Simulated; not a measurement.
# MoP2: one candidate structure

Where does MoP2 go from the start given, structure listed in a database for this formula (Cmc2_1, No. 36)?

Method: DFT PBE, scalar-relativistic, plane waves, PAW.

1 further run of the same task is left out (it didn't finish).

### Step 1. The structure to begin with

The structure is orthorhombic, space group Cmc2_1 (No. 36). Conventional cell: a = 3.163 Å, b = 11.197 Å, c = 4.994 Å, α = 90.00°, β = 90.00°, γ = 90.00°. Around Mo (site symmetry m) lie 7 P at 2.48 to 2.51 Å. P (site symmetry m) is surrounded by 1 P at 2.15 Å and 4 Mo at 2.48 to 2.49 Å. P (site symmetry m) has 1 P at 2.15 Å and 3 Mo at 2.50 to 2.51 Å as nearest neighbours.

Structure file:

```
Mo P
1.0
     1.58170   -5.59848    0.00000
     1.58170    5.59848    0.00000
     0.00000    0.00000    4.99442
Mo P
2 4
Cartesian
  1.5817 -4.5513 2.4925
  1.5817 4.5513 4.9898
  1.5817 -0.7739 1.8990
  1.5817 0.7739 4.3962
  1.5817 2.2433 0.9774
  1.5817 -2.2433 3.4747
```

### Step 2. A first look at the start

Contents of input.yaml:

```yaml
crystal:
  lattice:
    - [1.5816962839, -5.5984783355, 0.0]
    - [1.5816962839, 5.5984783355, 0.0]
    - [0.0, 0.0, 4.99442287]
  atoms:
    - { symbol: Mo, position: [0.90647496, 0.09352504, 0.49906604] }
    - { symbol: Mo, position: [0.09352504, 0.90647496, 0.99906604] }
    - { symbol: P, position: [0.5691203, 0.4308797, 0.38022744] }
    - { symbol: P, position: [0.4308797, 0.5691203, 0.88022744] }
    - { symbol: P, position: [0.29964667, 0.70035333, 0.19570753] }
    - { symbol: P, position: [0.70035333, 0.29964667, 0.69570753] }
basis:
  ecutwfc: 420
kpoints:
  mp_grid: { grid: [6, 6, 4] }
hamiltonian:
  xc: pbe
scf:
  occupations: { method: gaussian, width: 0.1 }
  lower_state_search: "off"
output:
  forces: true
  stress: true
  eigenvalues: true
```

The run is started by

```console
dft run input.yaml --threads 1 --pin off --max-ram 2560MiB --backend cpu --events-out ev --progress --plain --runs-dir out
```

Log, cut to the lines that bear on the results:

```text
[...]
SCF converged after 6 iterations
Free energy (F): -12938.026519 eV
[...]
E sigma→0 (E₀):  -12938.023618 eV
Entropy (-TS):   -0.005802 eV (-0.967 meV/atom)
Fermi energy:    14.553184 eV
[...]
--- Forces (eV/Å), atoms counted from 1 ---
  atom   1  Mo     0.00000000    -0.09238337    -0.01908528
  atom   2  Mo     0.00000000     0.09238337    -0.01908528
  atom   3  P      0.00000000     0.05165996    -0.09356836
  atom   4  P      0.00000000    -0.05165996    -0.09356836
  atom   5  P      0.00000000     0.30758779     0.11266421
  atom   6  P      0.00000000    -0.30758779     0.11266421
[...]
--- Stress (GPa, compression-positive) ---
        0.722234       0.000000       0.000000
        0.000000       1.609460       0.000000
        0.000000       0.000000       1.728630
  P = ⅓ Tr σ = 1.3534 GPa (13.534 kbar)
--- Band table (eV; the first three rows and the last of 39) ---
[...]
```

Wall time 9.5 s (1 thread of Arm Neoverse V1, shared host); peak memory 0.35 GiB.

From the probe: pressure 1.4 GPa, largest force 0.33 eV/Å, gap on this mesh none (metal). The gap decides the next run's mesh: 12×12×8 points.

### Step 3. Relaxing cell and atoms

Edit input.yaml of step 2 so:

```diff
@@ -15,3 +15,3 @@
 kpoints:
-  mp_grid: { grid: [6, 6, 4] }
+  mp_grid: { grid: [12, 12, 8] }
 hamiltonian:
@@ -20,3 +20,2 @@
   occupations: { method: gaussian, width: 0.1 }
-  lower_state_search: "off"
 output:
@@ -25 +24,6 @@
   eigenvalues: true
+relax:
+  adjacent_minimum: "off"
+  f_tol: 0.01
+  max_steps: 80
+  cell: { stress_tol: 0.05 }
```

The run is started by

```console
dft run input.yaml --threads 1 --pin off --max-ram 2560MiB --backend cpu --events-out ev --progress --plain --runs-dir out
```

Log:

```text
Warning: RAYON_NUM_THREADS=1 ignored (pool sized by the plan → 1); use --threads N
Engine: dft, aarch64-unknown-linux-gnu
Pseudopotentials: kind: paw
Pseudopotential: Mo, paw, valence charge 14, recommended cutoff 420 eV (normal), Mo.paw
Pseudopotential: P, paw, valence charge 5, recommended cutoff 420 eV (normal), P.paw
Functional definition: PBE
  parameter kappa = 0.804
  parameter beta = 0.06672455060314922
  exchange = pbe_x(kappa = kappa, mu = beta*pi^2/3)
  correlation = pbe_c(beta = beta)
Crystal: 6 atoms, lattice volume = 88.452 Å³
Basis set: ecut = 420 eV, 1743 PW (Γ), exchange–correlation on 80×80×72 points (8 copies of the dense FFT grid, shifted against one another)
Bands: 30, of which v1, the nominal top of the filled ones, is band 24 counted from 1 (23 counted from 0)
Symmetry: 4 space group operations
Space group: Cmc21 (ITA 36), of the structure as read, at distance tolerance 4.5e-5 Å
k-points: 215 of 1152 (time reversal used)
Non-local potential: Mo, projectors of the file, l = 0: 3, l = 1: 2, l = 2: 2, l = 3: 1
Non-local potential: P, projectors of the file, l = 0: 2, l = 1: 2, l = 2: 2
PAW form: soft (Blöchl's): semilocal exchange-correlation on the pseudo side does not see the compensation charge
PAW one-centre angular grid: Mo, 590 points (default); XC on 64 Gauss nodes
PAW one-centre angular grid: P, 110 points (default); XC on 64 Gauss nodes
Initial density: superposition of atomic densities (neutral atoms: chi_scale 0, normalization atom), corrected by the library's trained network
Initial wavefunctions: pseudopotential atomic-orbital guess
Functional: x = pbe(κ = 0.804, μ = 0.2195149727645171), c = pbe(β = 0.06672455060314922)
SCF iter   1: F=—  HF=-12938.036953 eV  |F-HF|=—  |Δ(HF+E_count)|=         —  Δρ=6.49e-3  dr2=2.41e-2  ethr=1.77e-3  ⟨swp⟩=6.2  Hψ=30361  notcnv=0
preconditioner: auto → Kerker (q_TF=auto, 2.464 Å⁻¹)  [metal: Δε(μ)=0.012 eV  Ē_g=7.479 eV  σ=0.100 eV  W_gap=0.07  n_scr=22 (ndim 8)  ℏωp=22.3 eV  f_vac=0.000  D(μ)=1.14/eV (n_scr^D=4)]
SCF iter   2: F=—  HF=-12938.037439 eV  |F-HF|=—  |Δ(HF+E_count)|=   4.85e-4  Δρ=3.50e-3  dr2=6.62e-3  ethr=5.02e-5  ⟨swp⟩=1.5  Hψ=8378  notcnv=0  defer=1
SCF iter   3: F=—  HF=-12938.038003 eV  |F-HF|=—  |Δ(HF+E_count)|=   5.64e-4  Δρ=5.21e-4  dr2=2.58e-4  ethr=1.38e-5  ⟨swp⟩=2.5  Hψ=9766  notcnv=0  defer=1
SCF iter   4: F=—  HF=-12938.037979 eV  |F-HF|=—  |Δ(HF+E_count)|=   2.40e-5  Δρ=1.22e-4  dr2=1.36e-5  ethr=5.37e-7  ⟨swp⟩=2.2  Hψ=9374  notcnv=0  defer=1
SCF iter   5: F=—  HF=-12938.037977 eV  |F-HF|=—  |Δ(HF+E_count)|=   1.77e-6  Δρ=2.46e-5  dr2=6.74e-7  ethr=2.83e-8  ⟨swp⟩=2.6  Hψ=9887  notcnv=0  defer=1
SCF iter   6: F=-12938.037977 eV  HF=-12938.037977 eV  |F-HF|=6.69e-10  |Δ(HF+E_count)|=   8.47e-8  Δρ=5.62e-6  dr2=3.15e-8  ethr=2.08e-10  ⟨swp⟩=8.4  Hψ=29690  notcnv=0
SCF 1 converged in 6 iterations: F = -12938.037977 eV  dr2 = 3.15e-8
relax step   1: F+E_penalty+E_count = -12938.03797739 eV  Δ(F+E_penalty+E_count) = +0.000e0 eV  max|allowed force component| = 2.977e-1 eV/Å  Δτ_max = 0.0000 Å  P = +1.331 GPa  Ω = 88.452 Å³  (6 SCF iters, dr2 threshold 1.00e-7 eV, accepted)
Crystal: 6 atoms, lattice volume = 88.626 Å³
Initial density: handed on by an earlier stage of this run
Initial wavefunctions: those handed on with the density
iter 1 solved again at ethr=1.09e-5 eV; its pass at ethr=3.10e-3 eV (dr2=5.22e-3 eV) is discarded
SCF iter   1: F=—  HF=-12938.042252 eV  |F-HF|=—  |Δ(HF+E_count)|=         —  Δρ=2.67e-3  dr2=5.26e-3  ethr=1.09e-5  ⟨swp⟩=1.9  Hψ=33013  notcnv=0
preconditioner: auto → Kerker (q_TF=auto, 2.463 Å⁻¹)  [metal: Δε(μ)=0.003 eV  Ē_g=7.462 eV  σ=0.100 eV  W_gap=0.02  n_scr=22 (ndim 8)  ℏωp=22.3 eV  f_vac=0.000  D(μ)=1.15/eV (n_scr^D=4)]
SCF iter   2: F=—  HF=-12938.041406 eV  |F-HF|=—  |Δ(HF+E_count)|=   8.46e-4  Δρ=1.55e-3  dr2=1.74e-3  ethr=1.09e-5  ⟨swp⟩=1.0  Hψ=6450  notcnv=0
SCF iter   3: F=—  HF=-12938.041008 eV  |F-HF|=—  |Δ(HF+E_count)|=   3.98e-4  Δρ=1.43e-4  dr2=2.20e-5  ethr=3.63e-6  ⟨swp⟩=2.9  Hψ=11017  notcnv=0
SCF iter   4: F=—  HF=-12938.041002 eV  |F-HF|=—  |Δ(HF+E_count)|=   5.90e-6  Δρ=3.82e-5  dr2=1.40e-6  ethr=4.59e-8  ⟨swp⟩=2.6  Hψ=9930  notcnv=0
iter 5 did not close the SCF: its close was put off for the readings that it lacked (scf_convergence_deferred on its scf_iter line)
SCF iter   5: F=-12938.041002 eV  HF=-12938.041002 eV  |F-HF|=3.49e-8  |Δ(HF+E_count)|=   1.67e-8  Δρ=6.99e-6  dr2=7.88e-8  ethr=2.92e-9  ⟨swp⟩=2.8  Hψ=9825  notcnv=0
SCF iter   6: F=-12938.041002 eV  HF=-12938.041002 eV  |F-HF|=8.91e-10  |Δ(HF+E_count)|=   2.02e-9  Δρ=1.78e-6  dr2=3.60e-9  ethr=1.64e-10  ⟨swp⟩=2.2  Hψ=19899  notcnv=0
SCF 2 converged in 6 iterations: F = -12938.041002 eV  dr2 = 3.60e-9
relax step   2: F+E_penalty+E_count = -12938.04100236 eV  Δ(F+E_penalty+E_count) = -3.025e-3 eV  max|allowed force component| = 1.687e-1 eV/Å  Δτ_max = 0.0257 Å  P = +0.098 GPa  Ω = 88.626 Å³  energy of the carried Pulay correction = -3.858e-5 eV  (6 SCF iters, dr2 threshold 6.00e-7 eV, accepted)
Crystal: 6 atoms, lattice volume = 88.849 Å³
Basis set: ecut = 420 eV, 1751 PW (Γ), exchange–correlation on 80×80×72 points (8 copies of the dense FFT grid, shifted against one another)
iter 1 solved again at ethr=2.66e-6 eV; its pass at ethr=3.10e-3 eV (dr2=1.28e-3 eV) is discarded
SCF iter   1: F=—  HF=-12938.045982 eV  |F-HF|=—  |Δ(HF+E_count)|=         —  Δρ=1.35e-3  dr2=1.36e-3  ethr=2.66e-6  ⟨swp⟩=2.8  Hψ=32909  notcnv=0
preconditioner: auto → Kerker (q_TF=auto, 2.462 Å⁻¹)  [metal: Δε(μ)=0.003 eV  Ē_g=7.456 eV  σ=0.100 eV  W_gap=0.02  n_scr=22 (ndim 8)  ℏωp=22.3 eV  f_vac=0.000  D(μ)=1.15/eV (n_scr^D=4)]
SCF iter   2: F=—  HF=-12938.045764 eV  |F-HF|=—  |Δ(HF+E_count)|=   2.19e-4  Δρ=7.77e-4  dr2=4.64e-4  ethr=2.66e-6  ⟨swp⟩=1.0  Hψ=6450  notcnv=0
SCF iter   3: F=—  HF=-12938.045649 eV  |F-HF|=—  |Δ(HF+E_count)|=   1.15e-4  Δρ=8.23e-5  dr2=1.24e-5  ethr=9.67e-7  ⟨swp⟩=2.6  Hψ=10775  notcnv=0
SCF iter   4: F=—  HF=-12938.045647 eV  |F-HF|=—  |Δ(HF+E_count)|=   1.60e-6  Δρ=2.85e-5  dr2=8.62e-7  ethr=2.58e-8  ⟨swp⟩=2.2  Hψ=8977  notcnv=0
iter 5 did not close the SCF: its close was put off for the readings that it lacked (scf_convergence_deferred on its scf_iter line)
SCF iter   5: F=-12938.045647 eV  HF=-12938.045647 eV  |F-HF|=1.26e-8  |Δ(HF+E_count)|=   4.46e-8  Δρ=4.49e-6  dr2=3.30e-8  ethr=1.80e-9  ⟨swp⟩=2.7  Hψ=9830  notcnv=0
SCF iter   6: F=-12938.045647 eV  HF=-12938.045647 eV  |F-HF|=4.18e-11  |Δ(HF+E_count)|=  9.64e-11  Δρ=1.13e-6  dr2=1.14e-9  ethr=6.87e-11  ⟨swp⟩=2.0  Hψ=18914  notcnv=0
SCF 3 converged in 6 iterations: F = -12938.045647 eV  dr2 = 1.14e-9
relax step   3: F+E_penalty+E_count = -12938.04564726 eV  Δ(F+E_penalty+E_count) = -4.645e-3 eV  max|allowed force component| = 4.557e-2 eV/Å  Δτ_max = 0.0125 Å  P = -0.002 GPa  Ω = 88.849 Å³  energy of the carried Pulay correction = -8.804e-5 eV  (6 SCF iters, dr2 threshold 6.00e-7 eV, accepted)
Crystal: 6 atoms, lattice volume = 88.827 Å³
iter 1 solved again at ethr=2.69e-7 eV; its pass at ethr=3.10e-3 eV (dr2=1.29e-4 eV) is discarded
SCF iter   1: F=—  HF=-12938.045909 eV  |F-HF|=—  |Δ(HF+E_count)|=         —  Δρ=3.88e-4  dr2=1.43e-4  ethr=2.69e-7  ⟨swp⟩=2.9  Hψ=32329  notcnv=0
preconditioner: auto → Kerker (q_TF=auto, 2.462 Å⁻¹)  [metal: Δε(μ)=0.006 eV  Ē_g=7.455 eV  σ=0.100 eV  W_gap=0.04  n_scr=22 (ndim 8)  ℏωp=22.3 eV  f_vac=0.000  D(μ)=1.14/eV (n_scr^D=4)]
SCF iter   2: F=—  HF=-12938.045887 eV  |F-HF|=—  |Δ(HF+E_count)|=   2.18e-5  Δρ=2.15e-4  dr2=4.06e-5  ethr=2.69e-7  ⟨swp⟩=1.0  Hψ=6450  notcnv=0
SCF iter   3: F=—  HF=-12938.045872 eV  |F-HF|=—  |Δ(HF+E_count)|=   1.55e-5  Δρ=3.12e-5  dr2=1.25e-6  ethr=8.46e-8  ⟨swp⟩=2.6  Hψ=9859  notcnv=0
iter 4 did not close the SCF: its close was put off for the readings that it lacked (scf_convergence_deferred on its scf_iter line)
SCF iter   4: F=-12938.045872 eV  HF=-12938.045872 eV  |F-HF|=1.71e-8  |Δ(HF+E_count)|=   2.39e-7  Δρ=8.35e-6  dr2=6.61e-8  ethr=2.61e-9  ⟨swp⟩=2.0  Hψ=9127  notcnv=0
iter 5 did not close the SCF: its close was put off for the readings that it lacked (scf_convergence_deferred on its scf_iter line)
SCF iter   5: F=-12938.045872 eV  HF=-12938.045872 eV  |F-HF|=1.84e-9  |Δ(HF+E_count)|=  8.68e-10  Δρ=1.61e-6  dr2=4.15e-9  ethr=1.38e-10  ⟨swp⟩=2.5  Hψ=9701  notcnv=0
SCF iter   6: F=-12938.045872 eV  HF=-12938.045872 eV  |F-HF|=4.73e-11  |Δ(HF+E_count)|=  1.76e-10  Δρ=4.32e-7  dr2=1.93e-10  ethr=8.64e-12  ⟨swp⟩=1.5  Hψ=17731  notcnv=0
SCF 4 converged in 6 iterations: F = -12938.045872 eV  dr2 = 1.93e-10
relax step   4: F+E_penalty+E_count = -12938.04587152 eV  Δ(F+E_penalty+E_count) = -2.243e-4 eV  max|allowed force component| = 9.565e-3 eV/Å  Δτ_max = 0.0033 Å  P = +0.066 GPa  Ω = 88.827 Å³  energy of the carried Pulay correction = -8.313e-5 eV  (6 SCF iters, dr2 threshold 1.30e-7 eV, accepted)
Crystal: 6 atoms, lattice volume = 88.850 Å³
iter 1 solved again at ethr=5.42e-8 eV; its pass at ethr=3.10e-3 eV (dr2=2.60e-5 eV) is discarded
SCF iter   1: F=—  HF=-12938.045936 eV  |F-HF|=—  |Δ(HF+E_count)|=         —  Δρ=1.79e-4  dr2=2.61e-5  ethr=5.42e-8  ⟨swp⟩=3.1  Hψ=34122  notcnv=0
preconditioner: auto → Kerker (q_TF=auto, 2.462 Å⁻¹)  [metal: Δε(μ)=0.013 eV  Ē_g=7.454 eV  σ=0.100 eV  W_gap=0.07  n_scr=22 (ndim 8)  ℏωp=22.3 eV  f_vac=0.000  D(μ)=1.15/eV (n_scr^D=4)]
SCF iter   2: F=—  HF=-12938.045926 eV  |F-HF|=—  |Δ(HF+E_count)|=   9.94e-6  Δρ=1.03e-4  dr2=8.70e-6  ethr=5.42e-8  ⟨swp⟩=1.0  Hψ=6450  notcnv=0
iter 3 did not close the SCF: its close was put off for the readings that it lacked (scf_convergence_deferred on its scf_iter line)
SCF iter   3: F=-12938.045924 eV  HF=-12938.045924 eV  |F-HF|=3.07e-8  |Δ(HF+E_count)|=   2.23e-6  Δρ=1.07e-5  dr2=1.10e-7  ethr=1.81e-8  ⟨swp⟩=2.6  Hψ=10701  notcnv=0
iter 4 did not close the SCF: its close was put off for the readings that it lacked (scf_convergence_deferred on its scf_iter line)
SCF iter   4: F=-12938.045924 eV  HF=-12938.045924 eV  |F-HF|=3.31e-10  |Δ(HF+E_count)|=   2.98e-9  Δρ=2.83e-6  dr2=6.16e-9  ethr=2.29e-10  ⟨swp⟩=2.3  Hψ=10146  notcnv=0
iter 5 did not close the SCF: its close was put off for the readings that it lacked (scf_convergence_deferred on its scf_iter line)
SCF iter   5: F=-12938.045924 eV  HF=-12938.045924 eV  |F-HF|=6.91e-11  |Δ(HF+E_count)|=  5.93e-10  Δρ=5.45e-7  dr2=4.39e-10  ethr=1.28e-11  ⟨swp⟩=2.5  Hψ=9964  notcnv=0
SCF iter   6: F=-12938.045924 eV  HF=-12938.045924 eV  |F-HF|=5.46e-12  |Δ(HF+E_count)|=  6.18e-11  Δρ=1.58e-7  dr2=2.49e-11  ethr=1.00e-12  ⟨swp⟩=1.0  Hψ=16914  notcnv=0
SCF 5 converged in 6 iterations: F = -12938.045924 eV  dr2 = 2.49e-11
relax step   5: F+E_penalty+E_count = -12938.04592404 eV  Δ(F+E_penalty+E_count) = -5.252e-5 eV  max|allowed force component| = 3.748e-3 eV/Å  Δτ_max = 0.0009 Å  P = -0.010 GPa  Ω = 88.850 Å³  energy of the carried Pulay correction = -8.823e-5 eV  (6 SCF iters, dr2 threshold 1.25e-7 eV, accepted)
Initial wavefunctions: pseudopotential atomic-orbital guess (no wavefunctions were taken with the density)
iter 1 solved again at ethr=1.74e-7 eV; its pass at ethr=3.10e-3 eV (dr2=8.36e-5 eV) is discarded
SCF iter   1: F=—  HF=-12938.046003 eV  |F-HF|=—  |Δ(HF+E_count)|=         —  Δρ=4.92e-5  dr2=4.96e-8  ethr=1.74e-7  ⟨swp⟩=3.1  Hψ=47028  notcnv=0
eigensolver tolerance schedule: the retry pair's looser diagonalisation over-reported the residual by 1686.57 of it (diagonalisation noise at 0.10 of the residual, at the tolerance the schedule requests for it); recorded, not acted on — ethr = c·dr2/N_el stays at c = 1.0e-1
SCF iter   2: F=—  HF=-12938.046005 eV  |F-HF|=—  |Δ(HF+E_count)|=   1.62e-6  Δρ=2.50e-5  dr2=1.27e-8  ethr=1.03e-10  ⟨swp⟩=2.3  Hψ=11492  notcnv=0
iter 3 did not close the SCF: its close was put off for the readings that it lacked (scf_convergence_deferred on its scf_iter line)
SCF iter   3: F=-12938.046007 eV  HF=-12938.046007 eV  |F-HF|=1.13e-10  |Δ(HF+E_count)|=   2.03e-6  Δρ=3.18e-7  dr2=3.01e-11  ethr=2.64e-11  ⟨swp⟩=1.0  Hψ=6450  notcnv=0
iter 4 did not close the SCF: its close was put off for the readings that it lacked (scf_convergence_deferred on its scf_iter line)
SCF iter   4: F=-12938.046007 eV  HF=-12938.046007 eV  |F-HF|=0.00e0  |Δ(HF+E_count)|=  1.53e-10  Δρ=1.12e-7  dr2=6.04e-12  ethr=1.00e-12  ⟨swp⟩=1.0  Hψ=6450  notcnv=0
iter 5 did not close the SCF: its close was put off for the readings that it lacked (scf_convergence_deferred on its scf_iter line)
SCF iter   5: F=-12938.046007 eV  HF=-12938.046007 eV  |F-HF|=1.82e-12  |Δ(HF+E_count)|=    0.00e0  Δρ=1.53e-8  dr2=3.33e-13  ethr=1.00e-12  ⟨swp⟩=1.0  Hψ=6450  notcnv=0
iter 6 did not close the SCF: its close was put off for the readings that it lacked (scf_convergence_deferred on its scf_iter line)
SCF iter   6: F=-12938.046007 eV  HF=-12938.046007 eV  |F-HF|=3.64e-12  |Δ(HF+E_count)|=  7.28e-12  Δρ=8.21e-9  dr2=7.99e-14  ethr=1.00e-12  ⟨swp⟩=1.0  Hψ=6450  notcnv=0
SCF iter   7: F=-12938.046007 eV  HF=-12938.046007 eV  |F-HF|=3.64e-12  |Δ(HF+E_count)|=    0.00e0  Δρ=1.72e-9  dr2=2.68e-15  ethr=1.00e-12  ⟨swp⟩=1.5  Hψ=14524  notcnv=0
SCF 6 converged in 7 iterations: F = -12938.046007 eV  dr2 = 2.68e-15
relax step   6: F+E_penalty+E_count = -12938.04600699 eV  Δ(F+E_penalty+E_count) = -8.295e-5 eV  max|allowed force component| = 3.758e-3 eV/Å  Δτ_max = 0.0000 Å  P = -0.009 GPa  Ω = 88.850 Å³  stress off target by 4.69e-2 GPa  SCF on the basis re-selected at this cell (its energy is not comparable with the rows above)  (7 SCF iters)
basis re-selected at this cell: Δ(F+E_penalty+E_count) = -8.295e-5 eV, ΔP = +0.001 GPa vs the last step (what re-selecting the basis moved, of the pressure what is left beyond the Pulay correction that the steps carried, after the strain that the cell walked since its last selection, with what the two solves' SCF thresholds leave and, on support functions, any second-order correction that the steps lacked; it is no measure of the basis error at this ecutwfc). This SCF's stress stands 4.69e-2 GPa from its target on what of the cell is left free (relax.cell.stress_tol is 5.00e-2 GPa) and its largest allowed force component is 3.76e-3 eV/Å (relax.f_tol is 1.00e-2 eV/Å): within both
SCF converged after 7 iterations
Free energy (F): -12938.046007 eV
Harris-Foulkes:  -12938.046007 eV  (|F-HF|=3.64e-12)
Internal energy: -12938.040256 eV  (E = F + TS)
E sigma→0 (E₀):  -12938.043132 eV
Entropy (-TS):   -0.005751 eV (-0.958 meV/atom)
Fermi energy:    14.461456 eV
--- Per-component energies (eV) ---
  E_band       = -142.549783
  E_kinetic    = 1174.540658
  E_local      = -2537.055963  (includes V_loc(G=0)·N_el)
  E_nonlocal   = 418.787072
  E_hartree    = 913.858782
  E_xc         = -618.340583
  E_vxc        = -708.587807  (∫ρ·V_xc dr)
  E_paw        = -8679.866666  (= ΣΔE_a)
  E_vpaw       = -317.951416  (= ΣTr[D̂ρ^β])
  E_aug_tail   = 0.000109  (compensation charges beyond the density's cutoff)
  E_ewald      = -3609.963666
  E_smearing   = -0.005751  (= −TS)
  E_closure    = -0.000000  (closes the sum)
  Σ components = -12938.046007   (vs F -12938.046007, Δ=0.00e0)
--- Forces (eV/Å), atoms counted from 1 ---
  atom   1  Mo     0.00000000     0.00157933     0.00288863
  atom   2  Mo     0.00000000    -0.00157933     0.00288863
  atom   3  P      0.00000000    -0.00322766    -0.00183552
  atom   4  P      0.00000000     0.00322766    -0.00183552
  atom   5  P      0.00000000    -0.00375804    -0.00105314
  atom   6  P      0.00000000     0.00375804    -0.00105314
  max |Σ_I F_I| component: 7.36e-8 eV/Å
--- Stress (GPa, compression-positive) ---
       -0.023348      -0.000000      -0.000000
       -0.000000      -0.046884       0.000000
       -0.000000       0.000000       0.043612
  P = ⅓ Tr σ = -0.0089 GPa (-0.089 kbar)
--- Band table (eV; the first three rows and the last of 215) ---
  k-point 0: bands = ["-46.4954", "-46.4817", "-20.6549", "-20.6531", "-20.6357", "-20.6088", "-20.5377", "-20.5296", "-0.2058", "2.2380", "4.4648", "5.1420", "7.9289", "8.4899", "9.5483", "10.0748", "10.7168", "12.1224", "12.1888", "12.1991", "12.5060", "13.0671", "13.3772", "13.6099", "14.8194", "15.4948", "15.7683", "16.2650", "16.9757", "18.6078"]
  k-point 1: bands = ["-46.4949", "-46.4822", "-20.6542", "-20.6526", "-20.6364", "-20.6120", "-20.5362", "-20.5290", "-0.1195", "2.1813", "4.4884", "4.9387", "7.9932", "8.6095", "8.9185", "10.5961", "10.9279", "11.8653", "12.0490", "12.2343", "12.8496", "13.1041", "13.3489", "13.7752", "14.8942", "15.5258", "15.8634", "16.4281", "16.9294", "18.4990"]
  k-point 2: bands = ["-46.4934", "-46.4837", "-20.6521", "-20.6507", "-20.6385", "-20.6200", "-20.5328", "-20.5277", "0.1329", "1.9645", "4.5439", "4.6355", "7.7010", "8.1481", "9.3540", "11.0419", "11.3355", "11.5897", "11.7696", "12.3102", "13.2102", "13.3308", "13.3662", "14.0675", "15.0832", "15.5618", "16.1257", "16.8134", "16.8546", "18.3450"]
  k-point 214: bands = ["-46.4885", "-46.4885", "-20.6453", "-20.6453", "-20.6452", "-20.6452", "-20.5216", "-20.5216", "1.4618", "1.4618", "3.3410", "3.3410", "9.1943", "9.1943", "10.3371", "10.3371", "11.6272", "11.6272", "11.7147", "11.7147", "12.9242", "12.9242", "13.4225", "13.4225", "15.6205", "15.6205", "16.9915", "16.9915", "17.2541", "17.2541"]
--- Relaxed structure (5 steps of the walk, 5 accepted, 1 SCFs on fresh bases) ---
  F+E_penalty+E_count = -12938.04600699 eV   max|allowed force component| = 3.758e-3 eV/Å   (the final SCF, on the basis selected at the relaxed cell)
  cell:  # Å, volume = 88.8498 Å³
    - [1.5809484402362382, -5.613383544689052, 0.0]
    - [1.5809484402362382, 5.613383544689052, 0.0]
    - [0.0, 0.0, 5.005920381513585]
  atoms:
    - { symbol: Mo, position: [0.9066795146314806, 0.09332048536851939, 0.49832110335156987] }
    - { symbol: Mo, position: [0.09332048536851939, 0.9066795146314806, 0.9983211033515698] }
    - { symbol: P, position: [0.5693905159554041, 0.4306094840445958, 0.3800523909736147] }
    - { symbol: P, position: [0.4306094840445958, 0.5693905159554041, 0.8800523909736148] }
    - { symbol: P, position: [0.2981007622747451, 0.7018992377252549, 0.19662751567481546] }
    - { symbol: P, position: [0.7018992377252549, 0.2981007622747451, 0.6966275156748154] }
```

Run time: 6.4 min. Hardware: 1 thread of Arm Neoverse V1, shared host; peak memory 0.69 GiB.

Relaxation path:

| step | E - E(step 1) (eV/cell) | largest force component (eV/Å) | pressure (GPa) | volume (Å³) |
| --- | --- | --- | --- | --- |
| 1 | 0.0000 | 0.2977 | 1.33 | 88.45 |
| 2 | -0.0030 | 0.1687 | 0.10 | 88.63 |
| 3 | -0.0077 | 0.0456 | 0.00 | 88.85 |
| 4 | -0.0079 | 0.0096 | 0.07 | 88.83 |
| 5 | -0.0079 | 0.0037 | -0.01 | 88.85 |
| 6 | -0.0080 | 0.0038 | -0.01 | 88.85 |

Step 1 is the start. Step 6 repeats the geometry before it on a plane-wave basis chosen anew for that cell, so its energy need not be comparable with the rows above.

Lengths and angles in the start's conventional setting:

|  | before | after | change |
| --- | --- | --- | --- |
| a (Å) | 3.163 | 3.162 | 0.0 % |
| b (Å) | 11.197 | 11.227 | +0.3 % |
| c (Å) | 4.994 | 5.006 | +0.2 % |
| volume (Å³/atom) | 14.74 | 14.81 | +0.4 % |
| shortest distance (Å) | 2.154 | 2.174 | +0.9 % |
| space group (0.01 Å) | Cmc2_1 | Cmc2_1 | same |

The run keeps the 4 symmetry operations of the start, so it could not have lowered the symmetry.

[end of part 1 of 2]
